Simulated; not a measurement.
**Ionic part of the dielectric constant of AlAs at 7 GPa, mode by mode**

Computed with DFT PBEsol, scalar-relativistic, plane waves, PAW. Plane waves to 420 eV; Γ-centred k mesh 12×12×4; fixed occupations. No spin polarisation. Phonons by linear response, acoustic sum rule imposed.

It takes space group P6_3mc (No. 186, hexagonal). Conventional cell: a = 3.894 Å, b = 3.894 Å, c = 6.410 Å, α = 90.00°, β = 90.00°, γ = 120.00°. Al (site symmetry 3m) is surrounded by 4 As at 2.39 to 2.40 Å. Around As (site symmetry 3m) lie 4 Al at 2.39 to 2.40 Å.

Other phases may be more stable at this pressure. The run warned that the force constants aren't converged on this k mesh, so the frequencies and all that is formed from them are rough.

The primitive cell has V = 84.19 Å³ and ε∞,xx = 9.074. Each polar mode adds Δε = (4.92064×10⁷/V)·S/ν² along x, with S its oscillator strength in e²/amu, ν in cm⁻¹ and V in Å³.

Problem. From these modes, find each Δε and ε0,xx.
```json
{"ν (cm⁻¹)": "386.0", "S_xx (e²/amu)": "0.4186"}
```

Solution.
```tsv
ν (cm⁻¹)	Δε
386.0	1.64
```

The sum is 1.642, so ε0,xx = 10.72; the run's tensor has 10.72.

Problem. Where do the longitudinal modes lie for a wave vector along x?

Solution. At 420 cm⁻¹. The Lyddane–Sachs–Teller product Π(ν_LO/ν_TO)² = 1.18 matches ε0/ε∞ = 1.18.

This wurtzite form isn't the usual stable structure of the compound at low pressure.

Cost: 1 run of about 6.2 core-minutes, on Arm Neoverse V1 (shared hosts).